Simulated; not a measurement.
TiH2:

```
Ti H
1.0
     3.94655    0.00000    0.00000
     0.00000    3.94655    0.00000
     0.00000    0.00000    3.13591
Ti H
2 4
Direct
  0.00000 0.00000 0.00000
  0.50000 0.50000 0.50000
  0.67343 0.67343 0.00000
  0.32657 0.32657 0.00000
  0.17343 0.82657 0.50000
  0.82657 0.17343 0.50000
```

The cell comes from a database or a generator and needn't be the stable form of this composition.

| Quantity | Value |
| --- | --- |
| Program | unnamed code |
| Task | single point |
| Functional | PBE |
| Potentials or basis | built-in PAW |
| Cutoff | 420 eV (not typed: the program's choice for these potentials) |
| k mesh | 7 × 7 × 9 |
| Occupations | fermi-dirac, width 0.05 eV |
| Spin | no spin polarisation |

On this cell: pressure -0.8 GPa; largest force 0.043 eV/Å; band gap on the k mesh none (metal or under the smearing width).

The same run follows on a disturbed copy (atoms moved at random, drawn with an rms of 0.05 Å):

```
Ti H
1.0
     3.94655    0.00000    0.00000
     0.00000    3.94655    0.00000
     0.00000    0.00000    3.13591
Ti H
2 4
Direct
  0.00430 0.99409 0.00226
  0.50803 0.48526 0.50578
  0.68731 0.67796 0.00473
  0.32158 0.32967 0.01287
  0.17327 0.80721 0.49874
  0.82307 0.18983 0.50376
```

Q: What changes?

A: The energy (extrapolated to zero smearing) moves by +12.7 meV/atom; pressure -0.2 GPa; largest force 1.143 eV/Å; band gap on the k mesh none (metal or under the smearing width).

Forces in eV/Å, atoms in the order of the input:
```
Ti   0.129  0.273 -0.016
Ti  -0.439  0.787  0.106
H   -0.398 -0.391  0.036
H    0.004  0.012 -0.179
H   -0.121  0.110  0.088
H    0.825 -0.791 -0.033
```

Stress tensor (GPa, compression positive):
```
 2.16 -1.02  0.59
-1.02  1.99  0.15
 0.59  0.15 -4.88
```

Time and hardware: of two timed runs behind this (PBE single point; inputs of 6 atoms), the shorter needed 1.4 s of wall time and the longer 10 s, on 2 threads of Arm Neoverse V1. Launch command: `dft run input.yaml --threads 2 --pin off --max-ram 5120MiB --backend cpu --events-out ev --progress --plain --runs-dir out`. The hosts were shared with other jobs. The program was a development build.
